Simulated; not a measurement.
Input and command of a plane-wave DFT calculation:

```yaml
crystal:
  lattice:
    - [3.0605, 1.7669804989, 5.8333333333]
    - [-3.0605, 1.7669804989, 5.8333333333]
    - [0.0, -3.5339609977, 5.8333333333]
  atoms:
    - { symbol: Ti, position: [0.3333, 0.3333, 0.3333], spin: 0.87 }
    - { symbol: Ti, position: [0.6667, 0.6667, 0.6667], spin: 0.87 }
    - { symbol: Cl, position: [0.4123, 0.7457, 0.079] }
    - { symbol: Cl, position: [0.079, 0.4123, 0.7457] }
    - { symbol: Cl, position: [0.7457, 0.079, 0.4123] }
    - { symbol: Cl, position: [0.5877, 0.2543, 0.921] }
    - { symbol: Cl, position: [0.921, 0.5877, 0.2543] }
    - { symbol: Cl, position: [0.2543, 0.921, 0.5877] }
basis:
  ecutwfc: 420
kpoints:
  mp_grid: { grid: [6, 6, 6] }
hamiltonian:
  xc: pbe
  dispersion: d3bj
scf:
  occupations: { method: gaussian, width: 0.1 }
output:
  forces: true
  stress: true
  eigenvalues: true
  populations: true
  write_density: true
  write_potential: true
  elf: true
  volumetric_format: npy
magnetization:
  spin_polarized: true
relax:
  adjacent_minimum: "off"
  f_tol: 0.005
  max_steps: 80
  cell: { stress_tol: 0.05 }
```

```bash
dft run input.yaml --threads 2 --pin off --max-ram 5120MiB --backend cpu --events-out ev --progress --plain --runs-dir out
```

Processor: Intel(R) Xeon(R) Processor @ 2.70GHz, 2 threads, on a host shared with other jobs.

**Question.** Estimate time, memory and problem size.

**Answer.** About 4.5 min on 2 threads of Intel(R) Xeon(R) Processor @ 2.70GHz, on a shared host, peak memory 0.86 GiB. It solves 42 bands at 40 k points (the mesh reduced by the symmetry that the task leaves, which can be less than the crystal's) with about 3511 plane waves (on the last cell), in 53 SCF iterations over 6 ionic steps.
